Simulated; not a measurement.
Wanted: the native input for a run.

* Task: relaxation of cell and atoms
* Functional: PBEsol
* Potentials or basis: built-in PAW
* Cutoff: 420 eV (not typed: the program's choice for these potentials)
* k mesh: 7 × 7 × 4
* Occupations: fermi-dirac, width 0.05 eV
* Spin: collinear spin, ferromagnetic start
* Starting moments: [0.0, 0.0, 4.0] μB
* Hubbard terms: Mn d U = 6 eV
* Hubbard projectors: ortho-atomic (the default)
* Double counting: fll (the default)

MnI2:

```
I Mn
1.0
     4.16000    0.00000    0.00000
    -2.08000    3.60267    0.00000
     0.00000    0.00000    6.82000
I Mn
2 1
Direct
  0.66667 0.33333 0.75000
  0.33333 0.66667 0.25000
  0.00000 0.00000 0.00000
```

One way to write it, as run:

input.yaml

```yaml
crystal:
  lattice:
    - [4.16, 0.0, 0.0]
    - [-2.08, 3.6026656797, 0.0]
    - [0.0, 0.0, 6.82]
  atoms:
    - { symbol: I, position: [0.6666666667, 0.3333333333, 0.75] }
    - { symbol: I, position: [0.3333333333, 0.6666666667, 0.25] }
    - { symbol: Mn, position: [0.0, 0.0, 0.0], spin: 4.0 }
hamiltonian:
  xc: pbesol
  pseudopotentials: { kind: paw }
  hubbard: { sites: [{ species: Mn, l: d, u_eff: 6.0 }] }
magnetization:
  spin_polarized: true
kpoints:
  mp_grid: { grid: [7, 7, 4] }
scf:
  occupations: { method: fermi_dirac, width: 0.05 }
output:
  forces: true
  stress: true
  eigenvalues: true
relax:
  f_tol: 0.01
  max_steps: 40
  cell: { stress_tol: 0.05 }
```

Potentials or basis: built-in PAW.

Run with:

```bash
$ dft run input.yaml --threads 2 --pin off --max-ram 5632MiB --backend cpu --events-out ev --progress --plain --runs-dir out
```

It gave:

```yaml
Relaxed_volume: 34.93 Å³/atom
Relaxed_cell: a = 4.160 Å, b = 4.160 Å, c = 6.993 Å, α = 90.00°, β = 90.00°, γ = 120.00°
Space_group_after_relaxing_to_0.05_Å: P-3m1 (No. 164)
Energy_gained_by_relaxing: 3.5 meV/atom
Ionic_steps: 7
Pressure_after_relaxing: 0.0 GPa
Band_gap_on_the_k_mesh: 2.90 eV, indirect (least direct gap 3.06 eV)
Net_moment: 5.00 μB per cell
Absolute_moment: 5.01 μB per cell
Site_moments: I +0.02; Mn +4.70 μB
```

Caveat: the magnetic or orbital state may not be the lowest; odd divisions of the mesh miss points on the zone boundary, where band edges often lie, so the gap on the mesh can be too wide; the plane-wave basis is chosen anew once the cell has moved, so the energies of steps on either side of that aren't comparable; spin-orbit coupling is left out, which moves the levels of the heavy elements; this functional lacks dispersion, which binds the layers, so the pressure and a relaxed spacing across them are unreliable; the PAW data sets come from PBE, with cores solved anew for the run's functional, which leaves a small shift of forces and pressure.

It took 99 s on 2 threads of Intel(R) Xeon(R) Processor @ 2.50GHz (Skylake/Cascade Lake), with other jobs on the host, peak memory 0.59 GiB.
